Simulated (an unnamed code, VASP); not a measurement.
**Sn32O63 (V_O) in two plane-wave programs**

Wanted: the spread between two codes on one cell, functional and k mesh. The cell is taken from a series of runs on this material, whose earlier steps may have relaxed, scaled, displaced or heated it; both programs get it as it stands.

Calculated with the unnamed code; plane waves, with VASP 6.6.1 beside it; PBEsol.

## Step 1: Set-up

The cell holds 95 atoms: 32 Sn and 63 O. Cell: a = 11.498 Å, b = 11.498 Å, c = 13.485 Å, α = 54.1°, β = 54.1°, γ = 71.8°. It derives from SnO2 (SnO2 (P4_2/mnm)). Nearest the centre at fractional (0.500, 0.500, 0.347): Sn2 at 2.16 Å, Sn25 at 2.16 Å, Sn31 at 2.19 Å, O85 at 2.55 Å, O44 at 2.84 Å, O83 at 2.84 Å, O42 at 2.84 Å, O81 at 2.84 Å.

## Step 2: VASP: single point, PBEsol, pair 1

A single point takes one fixed geometry, so differences don't come from the geometry; what else differs is listed under the comparison.

Lines of VASP's logs that name or quote its potential files are left out.

Input file INCAR:

```
SYSTEM = Sn32O63
PREC = Accurate
ENCUT = 520
EDIFF = 1E-06
NELM = 120
ISMEAR = 0
SIGMA = 0.01
LREAL = Auto
ALGO = Normal
GGA = PS
NBANDS = 480
LORBIT = 11
LWAVE = .FALSE.
LCHARG = .FALSE.
ISIF = 2
ISYM = 2
LASPH = .TRUE.
GGA_COMPAT = .FALSE.
EFERMI = MIDGAP
NCORE = 2
```

Input file POSCAR:

```
Sn32O63
1.0
    0.0000000000      9.5356236445      6.4238053132
    9.5356236445      0.0000000000      6.4238053132
    9.5356236445      9.5356236445      0.0000000000
Sn O
32 63
Direct
    0.1245400000      0.1251900000      0.1237400000
    0.3690750000      0.3697250000      0.3762800000
[... 2 atom lines left out ...]
    0.1226400000      0.1232900000      0.6269400000
[... 2 atom lines left out ...]
    0.2492600000      0.2499100000      0.7496000000
[... 1 atom line left out ...]
    0.3735000000      0.8757400000      0.3753500000
    0.0001200000      0.5005900000      0.0002900000
    0.2476300000      0.7519300000      0.2504200000
    0.1239150000      0.6261500000      0.6248700000
[... 1 atom line left out ...]
    0.9988300000      0.4997000000      0.5013450000
[... 2 atom lines left out ...]
    0.8750900000      0.3741500000      0.3753500000
    0.4999400000      0.0007700000      0.0002900000
    0.7512800000      0.2482800000      0.2504200000
    0.6255000000      0.1245650000      0.6248700000
[... 1 atom line left out ...]
    0.4990500000      0.9994800000      0.5013450000
[... 1 atom line left out ...]
    0.6301000000      0.6307500000      0.1148700000
[... 1 atom line left out ...]
    0.4994600000      0.5001100000      0.0008300000
    0.7496700000      0.7503200000      0.2491700000
[... 1 atom line left out ...]
    0.8764200000      0.8770700000      0.8732000000
    0.4995050000      0.5001550000      0.5096000000
[... 4 atom lines left out ...]
    0.4708400000      0.2782500000      0.1280200000
[... 1 atom line left out ...]
    0.2469300000      0.2475800000      0.4047300000
[... 3 atom lines left out ...]
    0.2805400000      0.4734900000      0.6161000000
[... 1 atom line left out ...]
    0.4728400000      0.2811900000      0.6161000000
[... 3 atom lines left out ...]
    0.2480500000      0.2487000000      0.5977700000
[... 2 atom lines left out ...]
    0.2237000000      0.5287600000      0.3777900000
    0.4710000000      0.7757400000      0.1302400000
    0.9996900000      0.5000300000      0.1537100000
    0.2477550000      0.7520100000      0.4031900000
[... 1 atom line left out ...]
    0.2500200000      0.7494800000      0.0977800000
[... 4 atom lines left out ...]
    0.9989700000      0.5004500000      0.6538700000
[... 2 atom lines left out ...]
    0.2523150000      0.7473350000      0.5972050000
    0.5281100000      0.2243500000      0.3777900000
    0.7750900000      0.4716500000      0.1302400000
[... 2 atom lines left out ...]
    0.4993800000      0.0003400000      0.1537100000
    0.7513600000      0.2484050000      0.4031900000
[... 1 atom line left out ...]
    0.7488300000      0.2506700000      0.0977800000
[... 4 atom lines left out ...]
    0.4998000000      0.9996200000      0.6538700000
[... 2 atom lines left out ...]
    0.7466850000      0.2529650000      0.5972050000
    0.5261600000      0.7191200000      0.3708200000
[... 1 atom line left out ...]
    0.7184700000      0.5268100000      0.3708200000
[... 1 atom line left out ...]
    0.4995150000      0.5001650000      0.1575800000
[... 1 atom line left out ...]
    0.7508600000      0.7515100000      0.0948900000
    0.5281650000      0.7220300000      0.8776700000
[... 1 atom line left out ...]
    0.7213800000      0.5288150000      0.8776700000
[... 1 atom line left out ...]
    0.4994750000      0.5001250000      0.6574100000
    0.7523400000      0.7529900000      0.8992000000
[... 1 atom line left out ...]
    0.7505250000      0.7511750000      0.5960700000
```

Input file KPOINTS:

```
Points of the shifted mesh
1
Reciprocal
 0.2500000000  0.2500000000  0.2500000000 1
```

Potentials, in the order of the species: Sn_d and O (PBE family, release 64).

On the command line:

```sh
$ mpirun -np 8 vasp_std
```

Numbers of over 12 decimals in the logs are rounded to 6 here.

Log:

```text
[banner, memory and clock lines left out]
running    8 mpi-ranks, on    1 nodes
[...]
|                                                                             |
|               ----> ADVICE to this user running VASP <----                  |
|                                                                             |
|     You enforced a specific xc type in the INCAR file but a different       |
|     [... a line on the potential file left out ...]
|     I HOPE YOU KNOW WHAT YOU ARE DOING!                                     |
|                                                                             |

 LDA part: xc-table for (Slater+PW92), standard interpolation
 POSCAR, INCAR and KPOINTS ok, starting setup
[...]
entering main loop
       N       E                     dE             d eps       ncg     rms          rms(c)
DAV:   1     0.188173825362E+05    0.18817E+05   -0.30551E+05   960   0.273E+03
DAV:   2     0.409633960492E+04   -0.14721E+05   -0.14181E+05   960   0.868E+02
DAV:   3    -0.821910394156E+02   -0.41785E+04   -0.39473E+04   992   0.354E+02
DAV:   4    -0.677999266538E+03   -0.59581E+03   -0.58010E+03  1104   0.138E+02
[...]
DAV:  15    -0.625754624626E+03    0.30291E-05   -0.23749E-05  1296   0.192E-02    0.585E-03
DAV:  16    -0.625754623541E+03    0.10847E-05   -0.79669E-06   952   0.886E-03    0.361E-03
DAV:  17    -0.625754623319E+03    0.22253E-06   -0.12866E-06   592   0.377E-03
   1 F= -.62575462E+03 E0= -.62575462E+03  d E =0.000000E+00
```

From OUTCAR (step 2):

```text
  FREE ENERGIE OF THE ION-ELECTRON SYSTEM (eV)
  ---------------------------------------------------
  free  energy   TOTEN  =      -625.7546233186 eV

  energy  without entropy=     -625.7546233186  energy(sigma->0) =     -625.75462332
```

The run ends at a pressure of 2.26 GPa, with forces up to 0.057 eV/Å.

## Step 3: unnamed code: single point, PBEsol, pair 1

The unnamed code runs on its PAW soft_1 files.

The same cell, functional and mesh now go to the unnamed code.

Input file input.yaml:

```yaml
crystal:
  checkpoint: "../q0.relax.run"
  host: checkpoint
basis:
  ecutwfc: 420
  xc_grid: 2
hamiltonian:
  xc: pbesol
  pseudopotentials: { kind: paw, paw: { folder: soft_1 }, xc_functional: pbe }
kpoints:
  mp_grid: { grid: [1, 1, 1], shift: [0.25, 0.25, 0.25] }
scf:
  occupations: { method: fixed }
  max_iter: 80
output:
  forces: true
  charged_corrections:
    epsilon: [4.6, 4.6, 4.91]
    static_epsilon: [13.48, 13.48, 10.42]
    defect_position: [0.5, 0.5, 0.346864]
  eigenvalues: true
  eigenstates: { localisation: true }
checkpoint:
  read: "../q0.relax.run"
  write: "../q0.quarter.run"
  compress: false
  write_wavefunctions: false
  write_every: 100000
```

On the command line:

```sh
$ dft run input.yaml --threads 32 --pin off --max-ram 84787MiB --backend cuda --events-out ev --progress --plain --runs-dir out --max-vram 78GiB
```

Log:

```text
Warning: the atoms were moved onto the symmetric positions of the space group found under crystal.symmetry.tolerance 1.0e-5 (fractional; no operation is sought that the atoms, as they stand in a round, miss by more than twice it, and no atom is moved by as much as it), and the run uses the moved positions. Before a round's move an operation carried an atom to 1.86e-4 Å from where it should land, the largest such dist
Warning: checkpoint.read: the run can stay near the saved state's solution: 55 site(s) moved relative to the saved geometry (max |Δs| = 6.904e-6 fractional); the SCF starts from the saved state under `checkpoint.density_extrapolation: transplant`, in force with no word given; its orbitals are not used off its sites. A run without `checkpoint.read` takes nothing of the state. A lower free energy from it at the same po
crystal.checkpoint: the structure is that of <dir>, a `relax` run, at its step 6: its result, under pbesol at a charge of 0 e; 95 atoms read, 0 with a starting moment; crystal.structure_sha256 for this input is
Engine: dft, aarch64-unknown-linux-gnu
Pseudopotentials: kind: paw
Pseudopotential: Sn, paw, valence charge 14, recommended cutoff 420 eV (normal), soft_1/Sn.paw
Pseudopotential: O, paw, valence charge 6, recommended cutoff 420 eV (normal), soft_1/O.paw
Functional definition: PBEsol
  exchange = pbesol_x
  correlation = pbesol_c
device memory: the entry about to start is reckoned to put 5.7 GiB on a device that reports 171.2 GiB free (of which the cap on the GPU budget leaves the run 78.0 GiB)
GPU FFT provider: cuFFT
GPU libraries: cuBLAS 13.8.1, cuFFT 12.4.0, cuSOLVER 12.3.2
GPU matrix products: emulated (plane waves: as basis.precision tells), large ones in fixed point in workspaces of 1.00 GiB
Crystal: 95 atoms, lattice volume = 1168.209 Å³
Basis set: ecut = 420 eV, 22821 PW (Γ), exchange–correlation on 160×160×192 points (8 copies of the dense FFT grid, shifted against one another)
Bands: 508, of which v1, the nominal top of the filled ones, is band 413 counted from 1 (412 counted from 0)
Symmetry: 2 space group operations
Space group: Cm (ITA 8), of the structure as read, at distance tolerance 1.1e-4 Å
k-points: 1
Non-local potential: Sn, projectors of the file, l = 0: 2, l = 1: 2, l = 2: 2, l = 3: 1
Non-local potential: O, projectors of the file, l = 0: 2, l = 1: 2, l = 2: 1
PAW form: soft (Blöchl's): semilocal exchange-correlation on the pseudo side does not see the compensation charge
PAW frozen core: Sn, regenerated for the run's functional, and the local potential with it (the file was generated under x = pbe(κ = 0.804, μ = 0.219515), c = pbe(β = 0.066725))
PAW frozen core: O, regenerated for the run's functional, and the local potential with it (the file was generated under x = pbe(κ = 0.804, μ = 0.219515), c = pbe(β = 0.066725))
PAW one-centre angular grid: Sn, 590 points (default); XC on 64 Gauss nodes
PAW one-centre angular grid: O, 110 points (default); XC on 64 Gauss nodes
Initial density: read from a saved state, or passed on in memory by an earlier SCF of this step, an earlier step, the calling program or the single point that the run made first, carried with its atoms to this geometry
Initial wavefunctions: pseudopotential atomic-orbital guess
GPU buffer pool allocated for 614400 grid points (all kernels)
GPU transforms: local potential and band sums: pruned to the plane-wave sphere, on 80×80×90
Functional: x = pbesol(κ = 0.804, μ = 0.123457), c = pbesol(β = 0.046)
iter 1 solved again at ethr=6.55e-8 eV; its pass at ethr=3.10e-3 eV (dr2=5.41e-4 eV) is discarded
SCF iter   1: F=—  HF=-225729.661236 eV  |Δ(HF+E_count)|=         —  Δρ=2.33e-6  dr2=6.40e-8  Hψ=3309
eigensolver tolerance schedule: the retry pair's looser diagonalisation over-reported the residual by 8444.64 of it (diagonalisation noise at 0.22 of the residual, at the tolerance the schedule requests for it); recorded, not acted on — ethr = c·dr2/N_el stays at c = 1.0e-1
preconditioner: auto → Resta (q_TF=auto, 2.575 Å⁻¹)  ε∞=3.6  [insulator: Δε(μ)=1.291 eV  Ē_g=19.348 eV  n_scr=352 (ndim 8)  ℏωp=31.2 eV  f_vac=0.024  ε∞_Penn≈3.6]
SCF iter   2: F=—  HF=-225729.664274 eV  |Δ(HF+E_count)|=   3.04e-3  Δρ=1.53e-6  dr2=2.76e-8  Hψ=3689
SCF iter   3: F=-225729.664274 eV  HF=-225729.664274 eV  |Δ(HF+E_count)|=  8.73e-10  Δρ=7.31e-7  dr2=7.58e-9  Hψ=1169
SCF 1 converged in 3 iterations: F = -225729.664274 eV  dr2 = 7.58e-9
  greatest PAW one-centre occupation: 0.997 electrons in one spin orbital (limit 2), on the Sn atom at site 13 (counted from 0), in its partial waves of l = 2
SCF converged after 3 iterations
Free energy (F): -225729.664274 eV
Harris-Foulkes:  -225729.664274 eV  (|F-HF|=1.66e-9)
Internal energy: -225729.664274 eV  (E = F + TS)
E sigma→0 (E₀):  -225729.664274 eV
Fermi energy:    10.050346 eV
--- Per-component energies (eV) ---
  E_band       = -2186.112469
  E_kinetic    = 16079.663084
  E_local      = -51519.605905  (includes V_loc(G=0)·N_el)
  E_nonlocal   = 8043.169199
  E_hartree    = 23375.392128
  E_xc         = -8417.339212
  E_vxc        = -8266.285944  (∫ρ·V_xc dr)
  E_paw        = -147504.226408  (= ΣΔE_a)
  E_vpaw       = -13273.899212  (= ΣTr[D̂ρ^β])
  E_aug_tail   = 0.061472  (compensation charges beyond the density's cutoff)
  E_ewald      = -65798.116636
  E_core_change = 11.338004  (= ΣΔE_core)
  E_smearing   = -0.000000  (= −TS)
  E_closure    = 0.000000  (closes the sum)
  Σ components = -225729.664274   (vs F -225729.664274, Δ=0.00e0)
--- Forces (eV/Å), atoms counted from 1 ---
  atom   1  Sn     0.00168261     0.00168261    -0.00120961
  atom   2  Sn    -0.00085328    -0.00085328    -0.00216589
  atom   3  Sn    -0.00026093    -0.00026093    -0.00006159
  atom   4  Sn     0.00101217     0.00101217    -0.00051530
  atom   5  O      0.00019302    -0.00049143    -0.00035971
  atom   6  O      0.00120806    -0.00059824    -0.00009758
  [... 89 more lines of this table ...]
  max |Σ_I F_I| component: 1.09e-6 eV/Å
--- Band table (eV) ---
  k-point 0: bands = ["-11.9359", "-11.8933", "-11.8786", "-11.8385", "-11.8205", "-11.7598", "-11.7558", "-11.7366", "-11.7163", "-11.7071", "-11.6840", "-11.6667", "-11.6528", "-11.6484", "-11.6419"
```

It took 2.9 s on 1 × NVIDIA GB200 (shared by up to 2 runs) with 32 threads of Arm Neoverse V2, shared host; peak memory 1.4 GiB.

In the SCF lines HF is the Harris–Foulkes energy and dr2 the Hartree energy of the density residual, in eV; the loop may stop once dr2 is under the threshold and the program's other checks hold. Hψ counts applications of the Hamiltonian.

## Step 4: Side by side

Known differences besides the potentials themselves: fixed occupations in the unnamed code, narrow Gaussian smearing in VASP; the cutoff is 420 eV in the unnamed code and 520 eV in VASP (PREC = Accurate, projectors in real space); the unnamed code makes its cores anew for this functional, VASP keeps those of its PBE data sets. Total energies have different zeros and are not compared.

The two programs side by side:

```
              quantity  unnamed  VASP  difference
gap on the k mesh (eV)   1.292  1.291      +0.001
```

The largest component of a force difference here is 48 meV/Å. A gap on the mesh is an upper bound, since the band edges may lie between its points.

## Step 5: unnamed code: single point, PBEsol, pair 2

A single point takes one fixed geometry, so differences don't come from the geometry; what else differs is listed under the comparison.

The cell is taken from a series of runs on this material, whose earlier steps may have relaxed, scaled, displaced or heated it; both programs get it as it stands.

input.yaml, the sections that differ from step 3:

```yaml
crystal:
  checkpoint: "../qp1_M1.relax.run"
  host: checkpoint
total_charge: 1
kpoints:
  mp_grid: { grid: [1, 1, 1] }
magnetization:
  spin_polarized: true
  initial_magnetization: 1
  spin_locking: { lock_magnetization: hard }
output:
  forces: true
  charged_corrections:
    epsilon: [4.6, 4.6, 4.91]
    static_epsilon: [13.48, 13.48, 10.42]
    defect_position: [0.5, 0.5, 0.346864]
  eigenvalues: true
checkpoint:
  read: "../qp1_M1.relax.run"
  write: "../qp1_M1.gamma.run"
  compress: false
  write_wavefunctions: false
  write_every: 100000
# basis, hamiltonian, scf: as in step 3
```

Log:

```text
[...]
GPU FFT provider: cuFFT
GPU libraries: cuBLAS 13.8.1, cuFFT 12.4.0, cuSOLVER 12.3.2
[...]
Crystal: 95 atoms, lattice volume = 1168.209 Å³
Basis set: ecut = 420 eV, 22821 PW (Γ), exchange–correlation on 160×160×192 points (8 copies of the dense FFT grid, shifted against one another)
[...]
E_corr1          = +0.419958  (monopole, q²α_M/2ε̄L, of the cell on which ε is isotropic)
  F Makov-Payne    = n/a  (the rows are of the electrons' constant alone; dft place-levels tells what screens the charge)
  no potential alignment in this run, which stands beside a crystal: run the host's input off dft write-host-input, and read the two finished runs by dft place-levels (neither reads a slab, a wire or a sheet, whose cell leaves a vacuum)
--- Band table (eV) ---
[...]
[key lines of the parts left out:]
SCF converged after 9 iterations
Magnetization: 1.0000 μB (413.0000 up, 412.0000 down)
Free energy (F): -225739.535059 eV
Fermi energy:    9.647393 (↑ 9.647393, ↓ 9.077552) eV
```

Run time: 3.4 s. Hardware: 1 × NVIDIA GB200 (shared by up to 2 runs) with 32 threads of Arm Neoverse V2, shared host; peak memory 1.5 GiB.

(Continued in part 2 of 2.)

[Lines on the potential files, build, host, timing and source positions are cut from VASP's logs without a mark.]

[Logs are printed without paths, hosts, clocks, repeated set-up lines and the standing remarks that a program may print on its own settings, such as how far it seeks lower states.]

[Hosts, paths, dates, database ids (printed as entryN), source tags and the programs' standing remarks are cut or masked in the printed files.]

[VASP runs that did not converge can be left out without a line of their own.]
